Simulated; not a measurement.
# SiGe under changes of volume

One of the cells (21.291 Å³/atom); the others are scaled copies at fixed shape and fractional positions:

```xyz
4
Lattice="3.9045 0.0000 0.0000 -1.9522 3.3814 0.0000 0.0000 0.0000 6.4508" Properties=species:S:1:pos:R:3 pbc="T T T"
Ge    0.0000    2.2542    0.0025
Ge    1.9522    1.1271    3.2279
Si    0.0000    2.2542    2.4165
Si    1.9522    1.1271    5.6419
```

The cell comes from a database or a generator and needn't be the stable form of this composition.

```yaml
Program: an electronic-structure code
Functional: LDA
Potentials_or_basis: built-in PAW
Cutoff: "420 eV (not typed: the program's choice for these potentials)"
k_mesh: 8 × 8 × 4
Occupations: fermi-dirac, width 0.05 eV
Spin: no spin polarisation
```

```csv
volume (Å³/atom),energy over the lowest point (meV/atom),pressure (GPa),gap on the mesh (eV),largest force (eV/Å)
20.014,6.95,3.3,0.26,0.030
20.440,0.96,1.3,0.30,0.020
20.866,0.00,-0.5,0.33,0.011
21.291,3.53,-2.1,0.35,0.003
21.717,11.08,-3.5,0.30,0.005
22.143,22.19,-4.8,0.24,0.012
22.569,?,?,?,?
```

What does the run at 22.569 Å³/atom give?

Energy over the lowest point 36.50 meV/atom; pressure -5.9 GPa; gap on the mesh 0.19 eV; largest force 0.018 eV/Å.

Worked out: A Birch-Murnaghan fit of order 3 (a polynomial in V^(-2/3)) to the other rows has its minimum at 20.74 Å³/atom with B0 = V·E''(V) = 85 GPa and B' = 4.6 at fixed shape and positions, which overstates the stiffness. It gives 36.50 meV/atom at 22.569 Å³/atom, against the run's 36.50, and -dE/dV = -5.9 GPa, against -5.9. A parabola through the other rows of the gap, of slope -5.07 eV per unit of ln V there, extrapolates to 0.16 eV, against the run's 0.19.

Energies are extrapolated to zero smearing.

Caveats: the PAW data sets come from PBE, with cores solved anew for the run's functional, which leaves a small shift of forces and pressure.

A mesh can miss the band edges. Spin-orbit coupling on Ge is left out.

Timing: 7 timed runs behind this (LDA single point; inputs of 4 atoms) took 4 to 6.4 s of wall time each (median 4.4 s), on 2 threads of Arm Neoverse N1. Launch command: `dft run input.yaml --threads 2 --pin off --max-ram 5632MiB --backend cpu --events-out ev --progress --plain --runs-dir out`. The hosts were shared, and the program was a development build.
